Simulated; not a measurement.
# Where the states of CuAsSe2 lie

```cif
data_structure
_symmetry_space_group_name_H-M 'R3m:H'
_symmetry_Int_Tables_number 160
_cell_length_a 4.3912
_cell_length_b 4.3912
_cell_length_c 17.5714
_cell_angle_alpha 90.000
_cell_angle_beta 90.000
_cell_angle_gamma 120.000
_cell_volume 293.44
loop_
_atom_site_label
_atom_site_type_symbol
_atom_site_symmetry_multiplicity
_atom_site_Wyckoff_symbol
_atom_site_fract_x
_atom_site_fract_y
_atom_site_fract_z
_atom_site_occupancy
Cu1 Cu 3 a 0.33333 0.66667 0.17429 1
As1 As 3 a 0.00000 0.00000 0.00494 1
Se1 Se 3 a 0.66667 0.33333 0.20145 1
Se2 Se 3 a 0.33333 0.66667 0.03499 1
```

The runs use the primitive cell with vectors (2.196, 1.268, 5.857), (-2.196, 1.268, 5.857), (0.000, -2.535, 5.857) Å, to which the k mesh refers.

The cell is the one relaxed in the Materials Project (mp-29643), not relaxed further here; entries there can be hypothetical.

The calculation used DFT, PBEsol, all-electron LAPW, scalar-relativistic.

Numerical set-up: a Γ-centred 7×7×7 k mesh, Fermi–Dirac smearing of 0.03 eV, basis error target 1 meV/atom, no spin polarisation.

(1) Where is the centre of the filled Cu 3d states between -14 eV and the top of the filled states?

(2) Tabulate the density of states.

Answers

(1) -2.03 eV from the valence-band top.

(2) States per eV and cell, averaged over 0.6 eV, from -11.1 to 6.1 eV, with energies (bin centres) from the valence-band top; empty bins are left out. The partial columns, the largest 5 alone, are projections on Löwdin-orthogonalised atomic shells (those that the program's projection atoms carry: the occupied ones and, for some elements, an empty d or f shell; other empty shells have no column), summed over atoms of an element. Weights on diffuse s and p shells depend on that basis and aren't pure angular character.
| E (eV) | total | Se 4p | Cu 3d | As 4p | Cu 4s | As 4s |
| --- | --- | --- | --- | --- | --- | --- |
| -10.9 | 1.69 | 0.30 | 0.01 | 0.05 | 0.01 | 0.90 |
| -10.3 | 0.92 | 0.15 | 0.01 | 0.03 | 0.01 | 0.48 |
| -9.7 | 0.54 | 0.08 | 0.00 | 0.01 | 0.01 | 0.28 |
| -9.1 | 0.18 | 0.02 | 0.00 | 0.00 | 0.00 | 0.09 |
| -6.1 | 0.58 | 0.32 | 0.01 | 0.23 | 0.02 | 0.00 |
| -5.5 | 2.50 | 1.45 | 0.06 | 0.80 | 0.13 | 0.01 |
| -4.9 | 3.36 | 2.00 | 0.10 | 1.05 | 0.14 | 0.01 |
| -4.3 | 2.98 | 1.88 | 0.20 | 0.55 | 0.25 | 0.01 |
| -3.7 | 2.24 | 1.42 | 0.39 | 0.21 | 0.15 | 0.01 |
| -3.1 | 5.44 | 3.03 | 2.06 | 0.18 | 0.03 | 0.05 |
| -2.5 | 2.00 | 0.59 | 0.95 | 0.24 | 0.00 | 0.16 |
| -1.9 | 9.51 | 0.50 | 8.35 | 0.39 | 0.03 | 0.08 |
| -1.3 | 3.90 | 1.05 | 2.39 | 0.22 | 0.03 | 0.04 |
| -0.7 | 3.99 | 1.66 | 1.77 | 0.30 | 0.03 | 0.08 |
| -0.1 | 0.16 | 0.09 | 0.02 | 0.02 | 0.00 | 0.02 |
| 0.5 | 1.17 | 0.41 | 0.07 | 0.53 | 0.01 | 0.04 |
| 1.1 | 2.16 | 0.77 | 0.07 | 0.96 | 0.02 | 0.08 |
| 1.7 | 1.66 | 0.59 | 0.03 | 0.69 | 0.11 | 0.03 |
| 2.3 | 2.82 | 0.94 | 0.04 | 1.16 | 0.24 | 0.02 |
| 2.9 | 2.62 | 0.90 | 0.03 | 0.92 | 0.33 | 0.02 |
| 3.5 | 2.14 | 0.58 | 0.02 | 0.32 | 0.65 | 0.00 |
| 4.1 | 0.76 | 0.17 | 0.00 | 0.03 | 0.32 | 0.00 |
| 4.7 | 0.56 | 0.02 | 0.00 | 0.01 | 0.01 | 0.00 |
| 5.3 | 2.66 | 0.14 | 0.01 | 0.07 | 0.10 | 0.00 |
| 5.9 | 2.71 | 0.11 | 0.01 | 0.05 | 0.08 | 0.00 |

The run behind this (4 atoms in its input) took 2.3 min of wall time on one thread (processor not recorded). The program was a development build.
